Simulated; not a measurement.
## TiNb: what symmetry allows forces and stress to be

```
CELL_PARAMETERS angstrom
1.53596 -2.32889 0.00000
1.53596 2.32889 0.00000
0.00000 0.00000 4.42935
ATOMIC_POSITIONS crystal
Ti 0.53047 0.53047 0.50000
Nb 0.96953 0.96953 0.00000
```

These are results of DFT PBE, scalar-relativistic, plane waves, PAW, not measurements.

Plane waves to 420 eV, a k mesh through Γ of 16×16×10 on the computed 2-atom cell and Gaussian smearing (0.10 eV); no spin polarisation.

This distorted cell has space group Amm2, with 4 operations.

Q: Without a calculation: in which directions can each atom feel a force?

A: A force must be left unchanged by every operation that keeps its atom in place, so it lies in the space that those operations leave fixed. Atoms that the group maps onto each other feel forces of one size.
```csv
atom,site symmetry,operations at the site,equivalent to atom,allowed force (Cartesian)
Ti1,mm2,4,1,"along (1.00, 0.00, 0.00)"
Nb2,mm2,4,2,"along (1.00, 0.00, 0.00)"
```

That leaves 2 independent force components of 6, tied by 1 condition that the forces sum to zero, so 1 remains. A relaxation in this cell that keeps the symmetry moves the atoms in these directions alone.

Q: And the stress tensor?

A: It must be invariant under the point group, which leaves 3 independent components: yz, xz, xy vanish.

Q: Do the computed values obey this?

A: Yes. Forces (eV/Å):
```
Ti1 -0.619  0.000  0.000
Nb2  0.619  0.000  0.000
```

Stress (GPa, compression positive, xx yy zz yz xz xy): 18.41 14.27 18.32 0.00 0.00 0.00. The program imposes the same operations on density, forces and stress, so this confirms the analysis and is no independent test of the calculation.

Cost: the PBE single point behind this (2 atoms in its input) took 28 s on one thread (processor not recorded). The program was a development build.
